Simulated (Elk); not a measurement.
## Zn: bands dos with PBE

Crystal: Zn.

```
Zn
1.0
     2.67000    0.00000    0.00000
    -1.33500    2.31229    0.00000
     0.00000    0.00000    4.76736
Zn
2
Direct
  0.66667 0.33333 0.75000
  0.33333 0.66667 0.25000
```

The cell isn't the ideal one: strained along z by -0.04.

* Program: Elk 11.2.3 (patched build)
* Task: bands dos
* Functional: PBE
* Potentials or basis: APW+lo converged
* rgkmax: 10
* k mesh: 8 × 8 × 4
* Occupations: fermi-dirac, width 0.05 eV
* Spin: no spin polarisation
* Strain along z: -0.04
* Band path: G-M-K-G-A-L-H-A
* tasks: [0, 21, 10, 33, 43, 53]
* Muffin-tin radii: Zn 2.31 bohr
* gmaxvr: 20
* lmaxapw: 10
* lmaxo: 10
* nrmtscf: 1.5
* nxlo: 2
* lorbcnd: yes
* nempty: 8
* epspot: 1e-06
* epsengy: 1e-05
* maxscl: 120
* wplot: 200,100,1,m0.6,0.5
* tshift: no

* Band gap along the path: none (metal or under the smearing width)
* Density of states at the Fermi level: 0.61 states/eV per cell

Levels at the corners of the path, in eV from the Fermi level:
```tsv
point	band 15	band 16	band 17	band 18	band 19	band 20	band 21	band 22
Γ	-7.18	-6.91	-6.91	-3.43	-2.35	15.38	17.16	17.16
M	-6.75	-6.72	-2.89	-2.19	3.15	3.74	4.70	6.02
K	-6.99	-6.99	-0.06	-0.06	0.09	5.46	6.43	6.43
Γ	-7.18	-6.91	-6.91	-3.43	-2.35	15.38	17.16	17.16
A	-7.01	-7.01	-7.01	-7.01	5.64	5.64	18.58	18.58
L	-6.74	-6.74	-1.84	-1.84	0.24	0.24	11.03	11.03
H	-6.90	-6.90	0.93	0.93	1.92	1.92	2.24	2.24
A	-7.01	-7.01	-7.01	-7.01	5.64	5.64	18.58	18.58
```

States per cell in windows of 0.5 eV (zero at the Fermi level; states under -8 eV left out):
```
from (eV)  total  Zn1_d  Zn2_d  Zn1_p  Zn2_p  Zn1_s  Zn2_s
     -8.0   5.15   2.36   2.36   0.02   0.02   0.03   0.03
     -7.5   9.13   4.37   4.37   0.03   0.03   0.02   0.02
     -7.0   3.19   1.55   1.55   0.01   0.01   0.01   0.01
     -6.5   0.31   0.10   0.10   0.01   0.01   0.02   0.02
     -6.0   0.21   0.04   0.04   0.01   0.01   0.02   0.02
     -5.5   0.20   0.03   0.03   0.01   0.01   0.02   0.02
     -5.0   0.28   0.04   0.04   0.02   0.02   0.03   0.03
     -4.5   0.22   0.02   0.02   0.02   0.02   0.03   0.03
     -4.0   0.26   0.02   0.02   0.03   0.03   0.03   0.03
     -3.5   0.35   0.03   0.03   0.04   0.04   0.04   0.04
     -3.0   0.25   0.02   0.02   0.03   0.03   0.02   0.02
     -2.5   0.24   0.01   0.01   0.03   0.03   0.02   0.02
     -2.0   0.35   0.02   0.02   0.05   0.05   0.03   0.03
     -1.5   0.28   0.02   0.02   0.04   0.04   0.03   0.03
     -1.0   0.35   0.02   0.02   0.05   0.05   0.03   0.03
     -0.5   0.27   0.02   0.02   0.04   0.04   0.02   0.02
      0.0   0.08   0.00   0.00   0.01   0.01   0.01   0.01
      0.5   0.08   0.00   0.00   0.01   0.01   0.01   0.01
      1.0   0.26   0.02   0.02   0.03   0.03   0.03   0.03
      1.5   0.35   0.02   0.02   0.04   0.04   0.04   0.04
      2.0   0.41   0.02   0.02   0.05   0.05   0.05   0.05
      2.5   0.51   0.03   0.03   0.07   0.07   0.05   0.05
      3.0   0.44   0.02   0.02   0.06   0.06   0.04   0.04
      3.5   0.39   0.02   0.02   0.06   0.06   0.04   0.04
      4.0   0.41   0.02   0.02   0.06   0.06   0.04   0.04
      4.5   0.26   0.01   0.01   0.04   0.04   0.02   0.02
      5.0   0.24   0.01   0.01   0.04   0.04   0.02   0.02
      5.5   0.34   0.02   0.02   0.05   0.05   0.03   0.03
      6.0   0.32   0.02   0.02   0.05   0.05   0.03   0.03
      6.5   0.41   0.02   0.02   0.06   0.06   0.03   0.03
      7.0   0.52   0.03   0.03   0.08   0.08   0.04   0.04
      7.5   0.37   0.02   0.02   0.06   0.06   0.02   0.02
```

It took 63 s on 2 threads of Arm Neoverse V1, on a shared host, peak memory 0.16 GiB.

Caveat: some core charge leaks from the spheres.
